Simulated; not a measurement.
**Relaxing Sn4Au**

Level of theory: DFT PBE, scalar-relativistic, plane waves, PAW. Cutoff 420 eV, Γ-centred k mesh, Gaussian smearing, no spin polarisation in the final step.

The start is a database structure of Sn4Au, space group Ccce (No. 68).

```xyz
10
Lattice="3.2469 -5.9828 0.0000 3.2469 5.9828 0.0000 0.0000 0.0000 6.5670" Properties=species:S:1:pos:R:3 pbc="T T T"
Sn    2.1789   -1.5675    5.4686
Sn    4.3148    1.5675    5.4686
Sn    5.4258   -1.5675    4.3819
Sn    4.3148   -1.5675    1.0984
Sn    5.4258    1.5675    2.1851
Sn    2.1789    1.5675    1.0984
Sn    1.0680   -1.5675    2.1851
Sn    1.0680    1.5675    4.3819
Au    0.0000    0.0000    0.0000
Au    3.2469    0.0000    3.2835
```

Steps on the 8×8×6 mesh (10 atoms). 4 of 5 steps are shown, and the free energy counts from the last. Trial steps that were taken back and renewals of the plane-wave basis can be among the rows.

```
step  ΔF (meV/atom) V (Å³/atom) P (GPa) largest force component (eV/Å)
   1            5.9        25.51     1.97                           0.032
   2            2.8        26.94    -1.20                           0.049
   3            0.3        26.41    -0.11                           0.007
   5            0.0        26.35     0.00                           0.004
```

A final relaxation ran on a 8×8×6 mesh. The relaxed crystal, Ccce (No. 68):

```
Sn Au
1.0
     3.32840   -5.99643    0.00000
     3.32840    5.99643    0.00000
     0.00000    0.00000    6.60028
Sn Au
8 2
Direct
  0.46604 0.20576 0.83338
  0.53396 0.79424 0.83338
  0.96604 0.70576 0.66662
  0.79424 0.53396 0.16662
  0.70576 0.96604 0.33338
  0.20576 0.46604 0.16662
  0.29424 0.03396 0.33338
  0.03396 0.29424 0.66662
  0.00000 0.00000 0.00000
  0.50000 0.50000 0.50000
```

For Sn4Au, the volume per atom is 26.35 Å³. The density is 8.47 g/cm³, the energy over the elements is -0.07 eV/atom and the gap on the 8×8×6 mesh is 0 eV (a metal).

Formation energies are uncorrected and refer to the elements' standard structures at the same level.

The final run used a 8×8×6 mesh on its 10-atom cell and 0.10 eV smearing. The k mesh leaves about 4 meV/atom of noise in metals. Spin–orbit coupling is left out.

Symmetry constrained the relaxation, so the result can be a saddle point.

Cost: 2 runs of about 5.3 core-minutes in all, on Intel Xeon 6975P-C (Granite Rapids) (shared hosts).